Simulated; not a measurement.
## TaO$_{2}$F: ab initio molecular dynamics

All numbers below come from an electronic-structure code, DFT PBE, scalar-relativistic, plane waves, PAW. Settings: plane waves to 420 eV, k-mesh 2×2×2 (shifted by 0.5, 0.5, 0.5 steps), Fermi–Dirac smearing 0.22 eV. The mesh is coarse. Spin–orbit coupling is left out, which matters for the heavy elements here. No spin polarisation.

16 atoms, starting at 1.10 times the perfect crystal's volume (space group P4/mmm, the cell as given, not relaxed at this level); Langevin thermostat at 2600 K (friction 0.05 fs⁻¹), fixed cell; 36 steps of 2 fs. The run is short and not equilibrated.

First frame:

```
Ta O F
1.0
     4.01458    4.01458   -4.24174
    -4.01458    4.01458    4.24174
     4.01458   -4.01458    4.24174
Ta O F
4 8 4
Direct
  0.00000 0.00000 0.00000
  0.00000 0.50000 0.50000
  0.50000 0.50000 0.00000
  0.50000 0.00000 0.50000
  0.25000 0.25000 0.00000
  0.25000 0.75000 0.50000
  0.75000 0.75000 0.00000
  0.75000 0.25000 0.50000
  0.25000 0.00000 0.25000
  0.25000 0.50000 0.75000
  0.75000 0.50000 0.25000
  0.75000 0.00000 0.75000
  0.00000 0.25000 0.25000
  0.00000 0.75000 0.75000
  0.50000 0.75000 0.25000
  0.50000 0.25000 0.75000
```

```
Mean temperature over the second half                                                                                                                                                                          : 2760 K
Mean pressure over the second half (kinetic part included)                                                                                                                                                     : -10.4 GPa
Mean potential energy above the perfect crystal (as given, at volume ratio 1; besides heat the difference comes from the volume, 10 % larger; its own run had another smearing, without effect beside its gap) : 345 meV/atom
Mean-square drift of F from first to last step (mean shift of all atoms removed)                                                                                                                               : 0.27 Å²
Mean-square drift of O from first to last step (mean shift of all atoms removed)                                                                                                                               : 0.11 Å²
Mean-square drift of Ta from first to last step (mean shift of all atoms removed)                                                                                                                              : 0.04 Å²
```

Pair distribution functions g(r), second half of the run, up to half the cell's height:

```csv
r (Å),F-O,F-Ta,O-O,O-Ta
1.55,0.0,0.0,0.0,0.0
1.65,0.0,0.8,0.0,0.0
1.75,0.0,0.9,0.0,1.2
1.85,0.0,2.1,0.0,4.1
1.95,0.0,3.2,0.0,5.8
2.05,0.0,2.9,0.0,7.4
2.15,0.1,2.2,0.0,5.8
2.25,0.6,5.4,0.0,1.3
2.35,0.8,4.7,0.0,0.8
2.45,1.3,0.9,0.0,0.0
2.55,1.7,0.2,0.4,0.0
2.65,1.9,0.3,1.9,0.0
2.75,4.1,0.0,2.5,0.0
```

Along the run (potential energy from its first value; pressure with the kinetic part):

```csv
t (fs),T (K),ΔE_pot (meV/atom),P (GPa)
0.0,2438,0.0,-12.3
2.0,2367,3.2,-12.3
4.0,2273,12.2,-12.1
6.0,2205,27.4,-11.5
8.0,2501,48.2,-10.4
10.0,2996,71.9,-8.9
12.0,3143,95.2,-7.5
14.0,3114,121.5,-6.2
16.0,2834,156.2,-5.0
18.0,2381,195.8,-3.8
20.0,2430,232.4,-2.7
22.0,2358,264.9,-2.3
24.0,1803,288.0,-2.9
26.0,1987,299.0,-3.7
28.0,1762,301.6,-5.2
30.0,2292,292.8,-6.4
32.0,2016,277.1,-8.2
34.0,2133,258.3,-9.6
36.0,2124,246.8,-10.9
38.0,2342,244.8,-11.7
40.0,1777,255.1,-12.7
42.0,1910,272.0,-12.8
44.0,2084,284.0,-12.8
46.0,2391,286.9,-12.7
48.0,2750,279.8,-12.5
50.0,2714,266.8,-12.6
52.0,3295,244.1,-12.1
54.0,3753,224.4,-11.4
56.0,3404,229.4,-11.0
58.0,3346,250.0,-9.9
60.0,3059,272.5,-8.8
62.0,2945,294.2,-7.7
64.0,3104,311.5,-6.9
66.0,3337,307.2,-6.6
68.0,3380,288.9,-7.0
70.0,2602,268.8,-8.3
72.0,2117,250.0,-9.7
```

Cost: 1 run of about 6.6 core-minutes (earlier runs that led there not counted), on Intel Xeon Platinum 8488C (Sapphire Rapids) (shared hosts).